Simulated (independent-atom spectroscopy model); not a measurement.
# Neutron scattering length density of Be₂B

Material: Be₂B, density 1.88 g/cm³ (from a cell in the Crystallography Open Database). Calculated from tabulated bound coherent scattering lengths (real part) and cross sections, with absorption scaled as 1/v; nuclear scattering only.

Wavelength 10 Å.

| Quantity | Value |
| --- | --- |
| Scattering length density | 8.20 × 10⁻⁶ Å⁻² |
| Absorption coefficient | 168 cm⁻¹ |
| Incoherent coefficient | 0.0669 cm⁻¹ |
| N × coherent cross section (no crystal structure) | 0.738 cm⁻¹ |
| 1/e length, absorption and incoherent | 0.0597 mm |
| X-ray scattering length density at Cu Kα (rₑNΣf₁, Henke) | 14.4 × 10⁻⁶ Å⁻² |
